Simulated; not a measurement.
Runs of the program on AlNi. The structure is orthorhombic, space group Cmmm (No. 65). The conventional cell has a = 3.877 Å, b = 3.906 Å, c = 3.099 Å, α = 90.00°, β = 90.00°, γ = 90.00°. Ni (site symmetry mmm) has 8 Al at 2.48 to 2.49 Å and 4 Ni at 2.75 Å as nearest neighbours. Around Al (site symmetry mmm) lie 8 Ni at 2.48 to 2.49 Å and 4 Al at 2.75 Å. The cell comes from a database or a generator and needn't be the stable form of this composition.

```csv
task,level,cutoff (eV),basis error allowed,pressure (GPa),moment (μB),V0 of scaled cells (Å³/atom),B0 (GPa)
band structure,PBEsol,259,0.001 eV/atom,0.4,0.00,-,-
equation of state,r2SCAN,-,0.001 eV/atom,-,-,(c),174
band structure,LDA,259,0.001 eV/atom,(a),0.00,-,-
equation of state,PBEsol,-,0.0005 eV/atom,-,-,11.77,172
equation of state,LDA,-,0.001 eV/atom,-,-,(b),185
band structure,r2SCAN,259,0.001 eV/atom,0.8,0.00,-,-
```

Alike in all rows: potentials or basis all-electron LAPW, scalar-relativistic; spin collinear, ferromagnetic start; cell as given; k mesh 10 × 10 × 9; smearing fermi-dirac 0.05 eV.

**Question.** Estimate the missing entries.

**Answer.** (a) -5.1; (b) 11.40; (c) 11.79.

Caveats: the cell was scaled at fixed shape and fractional positions, which overstates the stiffness of a crystal with free parameters, most of all of layers and chains (some runs).

Not every run made on this cell is shown here.

Wall-clock times with 2 atoms in the input: LDA band structure, 11 s; PBEsol band structure, 12 s; r2SCAN band structure, 19 s; PBEsol equation of state, 2.9 min; LDA equation of state, 4.2 min; r2SCAN equation of state, 7.2 min. They ran on 2 threads of various AMD EPYC and Intel Xeon processors. Each time covers all that its run computed. The hosts were shared, so the times are rough. The program was a development build.
